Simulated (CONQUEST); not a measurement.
Sn under changes of volume

One of the cells (33.803 Å³/atom); the others are scaled copies at fixed shape and fractional positions:

```
Sn
1.0
     4.57264    0.00000    0.00000
     0.00000    4.57264    0.00000
     0.00000    0.00000    6.46669
Sn
4
Cartesian
  0.0000 2.2863 1.6167
  2.2863 0.0000 4.8500
  0.0000 0.0000 3.2333
  2.2863 2.2863 0.0000
```

This isn't the form of Sn at room conditions, which is tetragonal (white tin).

| Item | Value |
| --- | --- |
| Program | CONQUEST 1.3 |
| Functional | PBEsol |
| Potentials or basis | PseudoDojo NC PBEsol, DZP, grid of 48 × 48 × 64 points |
| k mesh | 6 × 6 × 4 |
| Occupations | fermi-dirac, width 0.05 eV |
| Spin | no spin polarisation |

```csv
volume (Å³/atom),energy over the lowest point (meV/atom),pressure (GPa)
31.775,45.29,5.1
32.451,26.51,3.8
33.127,13.55,2.5
33.803,5.17,1.5
34.479,?,?
35.155,0.00,-0.3
35.831,2.90,-1.1
```

Problem. What does the run at 34.479 Å³/atom give?

Solution. Energy over the lowest point 0.72 meV/atom; pressure 0.6 GPa.

Worked out: A Birch-Murnaghan fit of order 3 (a polynomial in V^(-2/3)) to the other rows has its minimum at 34.93 Å³/atom with B0 = V·E''(V) = 42 GPa and B' = 5.4. It gives 0.75 meV/atom at 34.479 Å³/atom, against the run's 0.72, and -dE/dV = 0.6 GPa, against 0.6.

Energies are extrapolated to zero smearing.

Caveats: the basis of atomic orbitals isn't converged, which shifts pressures, moduli and gaps; the run breaks the cell's symmetry a little.

Timing: 7 timed runs behind this (PBEsol equation of state) took 32 to 38 s of wall time each (median 35 s), on one thread of Intel Xeon 6975P-C (Granite Rapids). Launch command: `OMP_NUM_THREADS=1 Conquest`. The hosts were shared with other jobs.
